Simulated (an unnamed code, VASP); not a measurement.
This is a calculation of HgSe for the unnamed code.

input.yaml

```yaml
crystal:
  lattice:
    - [0.0, 2.9979273976, 2.9979273976]
    - [2.9979273976, 0.0, 2.9979273976]
    - [2.9979273976, 2.9979273976, 0.0]
  atoms:
    - { symbol: Hg, position: [0.0, 0.0, 0.0] }
    - { symbol: Se, position: [0.75, 0.75, 0.75] }
hamiltonian:
  xc: pbe
  pseudopotentials: { kind: paw }
kpoints:
  mp_grid: { grid: [8, 8, 8] }
scf:
  occupations: { method: fermi_dirac, width: 0.05 }
output:
  forces: true
  stress: true
  eigenvalues: true
```

Potentials or basis: unnamed-code PAW.

Command:

```bash
$ dft run input.yaml --threads 1 --pin off --max-ram 3584MiB --backend cpu --events-out ev --progress --plain --runs-dir out
```

Translate it to VASP 6.6.1. Potentials there: VASP PAW PBE potentials, release 64 (Hg, Se).

As run (the cutoff follows the program's own potentials):

File INCAR:

```
ALGO = Normal
EDIFF = 1E-7
ENCUT = 520
GGA = PE
ISIF = 2
ISMEAR = -1
LASPH = T
LCHARG = F
LREAL = F
LWAVE = F
NBANDS = 16
NELM = 60
PREC = Accurate
SIGMA = 0.05
```

File KPOINTS:

```
k-points
0
Gamma
  8 8 8
```

POSCAR

```
HgSe
1.0
    0.0000000000      2.9979273976      2.9979273976
    2.9979273976      0.0000000000      2.9979273976
    2.9979273976      2.9979273976      0.0000000000
Hg Se
1 1
Direct
    0.0000000000      0.0000000000      0.0000000000
    0.7500000000      0.7500000000      0.7500000000
```

Potentials or basis: VASP PAW PBE potentials, release 64 (Hg, Se).

The run is started by

```console
$ cat potpaw_PBE.64/Hg/POTCAR potpaw_PBE.64/Se/POTCAR > POTCAR
$ mpirun -np 1 vasp_std > vasp.out
```

Both were run:

|  | VASP | unnamed code | unnamed code less VASP |
| --- | --- | --- | --- |
| gap on the k mesh at the Fermi level (eV) | none | none | - |
| pressure (GPa) | 8.0 | 7.6 | -0.37 |

A gap of «none» marks a metal or a gap that the smearing closes. The two sets of potentials don't hold the same shells in valence.

Spin-orbit coupling is left out, which matters for the levels of Hg.

Cost of the runs:

|  | unnamed code | VASP |
| --- | --- | --- |
| wall time | 2.4 s | not given |
| run on | 1 thread | 1 core |
| processor | Intel Xeon at 2.3 GHz | Intel Xeon Platinum 8488C (Sapphire Rapids) |
| launch command | `dft run input.yaml --threads 1 --pin off --max-ram 3584MiB --backend cpu --events-out ev --progress --plain --runs-dir out` | `mpirun -np 1 vasp_std > vasp.out` |

Each time is that of a single run on a host shared with other jobs, which can slow it. A time includes anything else that the run computed. The unnamed code was a development build. These times show the scale of the cost.
